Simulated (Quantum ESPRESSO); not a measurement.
Crystal: ScPt.

```
Pt Sc
1.0
     3.27000    0.00000    0.00000
     0.00000    3.27000    0.00000
     0.00000    0.00000    3.27000
Pt Sc
1 1
Direct
  0.99747 0.00068 0.00738
  0.48964 0.48559 0.51863
```

The cell isn't the ideal one: atoms moved at random, drawn with an rms of 0.05 Å.

A run of Quantum ESPRESSO 7.5 on this cell left the log below. Logs are shortened: lines on timing, memory, paths and dates and some standing lists are left out, and cuts for length are marked.

```text
This program is part of the open-source Quantum ESPRESSO suite
     for quantum simulation of materials; please cite
[... 6 lines left out ...]
     --------------------
     sticks:   dense  smooth     PW     G-vecs:    dense   smooth      PW
     Sum        1353     733    221                36785    14795    2517

     Using Slab Decomposition

     bravais-lattice index     =            0
     lattice parameter (alat)  =       6.1794  a.u.
     unit-cell volume          =     235.9608 (a.u.)^3
     number of atoms/cell      =            2
     number of atomic types    =            2
     number of electrons       =        27.00
     number of Kohn-Sham states=           21
     kinetic-energy cutoff     =      60.0000  Ry
     charge density cutoff     =     440.0000  Ry
     scf convergence threshold =      4.0E-10
     mixing beta               =       0.5000
     number of iterations used =            8  plain     mixing
     Exchange-correlation= PBE
                           (   1   4   3   4   0   0   0)

     celldm(1)=   6.179404  celldm(2)=   0.000000  celldm(3)=   0.000000
     celldm(4)=   0.000000  celldm(5)=   0.000000  celldm(6)=   0.000000

     crystal axes: (cart. coord. in units of alat)
               a(1) = (   1.000000   0.000000   0.000000 )
               a(2) = (   0.000000   1.000000   0.000000 )
               a(3) = (   0.000000   0.000000   1.000000 )

     reciprocal axes: (cart. coord. in units 2 pi/alat)
               b(1) = (  1.000000  0.000000  0.000000 )
               b(2) = (  0.000000  1.000000  0.000000 )
               b(3) = (  0.000000  0.000000  1.000000 )

     PseudoPot. # 1 for Pt read from file:
     pt_pbe_v1.4.uspp.F.UPF
     Pseudo is Ultrasoft + core correction, Zval = 16.0
     Generated by new atomic code, or converted to UPF format
     Using radial grid of  985 points,  6 beta functions with:
                l(1) =   0
                l(2) =   0
                l(3) =   1
                l(4) =   1
                l(5) =   2
                l(6) =   2
     Q(r) pseudized with  8 coefficients,  rinner =    1.300   1.300   1.300
                                                       1.300   1.300

     PseudoPot. # 2 for Sc read from file:
     Sc_ONCV_PBE-1.0.oncvpsp.upf
     Pseudo is Norm-conserving, Zval = 11.0
     Generated using ONCVPSP code by D. R. Hamann
     Using radial grid of 1662 points,  6 beta functions with:
                l(1) =   0
                l(2) =   0
                l(3) =   1
                l(4) =   1
                l(5) =   2
                l(6) =   2

     atomic species   valence    mass     pseudopotential
     Pt               16.00   195.08400     Pt( 1.00)
     Sc               11.00    44.95590     Sc( 1.00)

     No symmetry found

   Cartesian axes

     site n.     atom                  positions (alat units)
         1        Pt     tau(   1) = (  -0.0025280   0.0006810   0.0073810  )
         2        Sc     tau(   2) = (   0.4896450   0.4855950   0.5186300  )

     number of k points=   260  Fermi-Dirac smearing, width (Ry)=  0.0037

     Number of k-points >= 100: set verbosity='high' to print them.

     Dense  grid:    36785 G-vectors     FFT dimensions: (  45,  45,  45)

     Smooth grid:    14795 G-vectors     FFT dimensions: (  32,  32,  32)

     Initial potential from superposition of free atoms

     starting charge      26.4973, renormalised to      27.0000

     negative rho (up, down):  1.859E-01 0.000E+00
     Starting wfcs are   22 randomized atomic wfcs

     Self-consistent Calculation

     iteration #  1     ecut=    60.00 Ry     beta= 0.50
     Davidson diagonalization with overlap
     ethr =  1.00E-02,  avg # of iterations =  2.7

     negative rho (up, down):  1.701E-01 0.000E+00

     total energy              =    -301.49422141 Ry
     estimated scf accuracy    <       2.47588470 Ry

     iteration #  2     ecut=    60.00 Ry     beta= 0.50
     Davidson diagonalization with overlap
     ethr =  9.17E-03,  avg # of iterations =  2.0

     negative rho (up, down):  1.741E-01 0.000E+00

     total energy              =    -302.55340799 Ry
     estimated scf accuracy    <       2.78028202 Ry
[... 82 lines left out ...]
     iteration # 12     ecut=    60.00 Ry     beta= 0.50
     Davidson diagonalization with overlap
     ethr =  9.16E-10,  avg # of iterations =  1.3

     negative rho (up, down):  1.724E-01 0.000E+00

     total energy              =    -302.73797893 Ry
     estimated scf accuracy    <          4.8E-10 Ry

     iteration # 13     ecut=    60.00 Ry     beta= 0.50
     Davidson diagonalization with overlap
     ethr =  1.76E-12,  avg # of iterations =  4.5

     negative rho (up, down):  1.724E-01 0.000E+00

     End of self-consistent calculation

     Number of k-points >= 100: set verbosity='high' to print the bands.

     the Fermi energy is    17.1141 ev

!    total energy              =    -302.73797893 Ry
     estimated scf accuracy    <          2.6E-11 Ry
     smearing contrib. (-TS)   =      -0.00098008 Ry
     internal energy E=F+TS    =    -302.73699885 Ry

     The total energy is F=E-TS. E is the sum of the following terms:
     one-electron contribution =     -61.41507213 Ry
     hartree contribution      =      46.30479824 Ry
     xc contribution           =     -68.89428628 Ry
     ewald contribution        =    -218.73243868 Ry

     convergence has been achieved in  13 iterations

     negative rho (up, down):  1.724E-01 0.000E+00

     Forces acting on atoms (cartesian axes, Ry/au):

     atom    1 type  1   force =    -0.00400536   -0.00768933    0.00574875
     atom    2 type  2   force =     0.00400536    0.00768933   -0.00574875

     Total force =     0.014712     Total SCF correction =     0.000001

     Computing stress (Cartesian axis) and pressure

     negative rho (up, down):  1.724E-01 0.000E+00
          total   stress  (Ry/bohr**3)                   (kbar)     P=       44.73
   0.00030502   0.00000497  -0.00000371           44.87        0.73       -0.55
   0.00000497   0.00030293  -0.00000713            0.73       44.56       -1.05
  -0.00000371  -0.00000713   0.00030421           -0.55       -1.05       44.75

=------------------------------------------------------------------------------=
   JOB DONE.
=------------------------------------------------------------------------------=
```

**Question.** Write the input and the command behind it.

**Answer.** Single point with PBE, no spin polarisation. The files as run (others can give the same):

pw.in
```
&CONTROL
  calculation = 'scf'
  prefix = 'pwscf'
  outdir = './tmp'
  pseudo_dir = './pseudo'
  tprnfor = .true.
  tstress = .true.
  disk_io = 'nowf'
/
&SYSTEM
  ibrav = 0
  nat = 2
  ntyp = 2
  ecutwfc = 60
  ecutrho = 440
  nbnd = 21
  occupations = 'smearing'
  smearing = 'fd'
  degauss = 0.00367493
/
&ELECTRONS
  conv_thr = 4d-10
  electron_maxstep = 120
  mixing_beta = 0.5
/
ATOMIC_SPECIES
Pt   195.0840 pt_pbe_v1.4.uspp.F.UPF
Sc    44.9559 Sc_ONCV_PBE-1.0.oncvpsp.upf
CELL_PARAMETERS angstrom
   3.2700000000    0.0000000000    0.0000000000
   0.0000000000    3.2700000000    0.0000000000
   0.0000000000    0.0000000000    3.2700000000
ATOMIC_POSITIONS crystal
Pt    -0.0025280000    0.0006810000    0.0073810000
Sc     0.4896450000    0.4855950000    0.5186300000
K_POINTS automatic
8 8 8 0 0 0
```

Potentials or basis: SSSP 1.3 efficiency PBE.
Command:
```console
$ OMP_NUM_THREADS=1 pw.x -in pw.in > pw.out
```

Time and hardware: the PBE single point behind this (2 atoms in its input) needed 2.1 min on one thread of Arm Neoverse V1. The host was shared with other jobs, which can slow a run.
